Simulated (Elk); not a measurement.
# Core levels of Bi

```
Bi
1.0
    -4.44975    4.44975    2.06563
     4.44975   -4.44975    2.06563
     4.44975    4.44975   -2.06563
Bi
4
Direct
  0.35434 0.85434 0.20869
  0.64566 0.14566 0.79131
  0.85434 0.64566 0.50000
  0.14566 0.35434 0.50000
```

Atoms are numbered in the order listed.

Structure from Materials Project entry mp-568087 (possibly hypothetical), not relaxed further.

These are results of Elk 11.2.3 with local patches, DFT, PBE, all-electron APW+lo, Dirac cores, scalar-relativistic bands, not measurements.

The runs use a Γ-centred 8×8×8 k mesh, Fermi–Dirac smearing of 0.0816 eV, R·Kmax = 8 on the mean sphere radius, lmax = 10, no spin polarisation; no run of a second program bears this one out, and levels, gaps and moments can depend on Elk's basis and start.

Levels are Kohn–Sham eigenvalues in eV below the Fermi level. Cores are solved by the Dirac equation on point nuclei, without Breit or QED terms; the bands are scalar-relativistic. These are initial-state values: measured binding energies are usually larger (except deep s levels of the heaviest atoms), while splittings and shifts carry over better.

Bi1 (sphere radius 2.80 bohr, 81.14 e inside): 1s 90518.8, 2s 16245.4, 2p1/2 15605.6, 2p3/2 13285.3, 3s 3917.7, 3p1/2 3629.2, 3p3/2 3109.7, 3d3/2 2638.1, 3d5/2 2528.0, 4s 895.94, 4p1/2 770.57, 4p3/2 642.54, 4d3/2 438.99, 4d5/2 415.10, 4f5/2 150.96, 4f7/2 145.47, 5s 153.10, 5p1/2 109.68, 5p3/2 85.04

(1) What are the spin–orbit splittings of the core shells of Bi1?

Shifts from these values (positive: deeper below the Fermi level) under changes of the run:

```json
{"change": "volume scaled by 0.94", "Bi1 1s (eV)": "+0.03", "Bi1 5p3/2 (eV)": "+0.05"}
{"change": "volume scaled by 0.98", "Bi1 1s (eV)": "+0.01", "Bi1 5p3/2 (eV)": "+0.01"}
{"change": "volume scaled by 1.01", "Bi1 1s (eV)": "0.00", "Bi1 5p3/2 (eV)": "-0.01"}
{"change": "volume scaled by 1.04", "Bi1 1s (eV)": "-0.01", "Bi1 5p3/2 (eV)": "-0.02"}
{"change": "volume scaled by 0.96", "Bi1 1s (eV)": "+0.02", "Bi1 5p3/2 (eV)": "+0.03"}
{"change": "volume scaled by 0.99", "Bi1 1s (eV)": "0.00", "Bi1 5p3/2 (eV)": "+0.01"}
{"change": "volume scaled by 1.02", "Bi1 1s (eV)": "-0.01", "Bi1 5p3/2 (eV)": "-0.01"}
{"change": "volume scaled by 1.06", "Bi1 1s (eV)": "-0.02", "Bi1 5p3/2 (eV)": "-0.03"}
```

Answers

(1) 2p 2320.3 eV, 3p 519.5 eV, 3d 110.1 eV, 4p 128.0 eV, 4d 23.9 eV, 4f 5.5 eV, 5p 24.6 eV.

Cost: 9 timed runs behind this (inputs of 4 atoms) took 1.7 to 7.6 min of wall time each (median 2.6 min), on one thread of various Arm Neoverse and Intel Xeon processors. Launch command: `OMP_NUM_THREADS=1 elk`. The hosts were shared, so the times are rough.
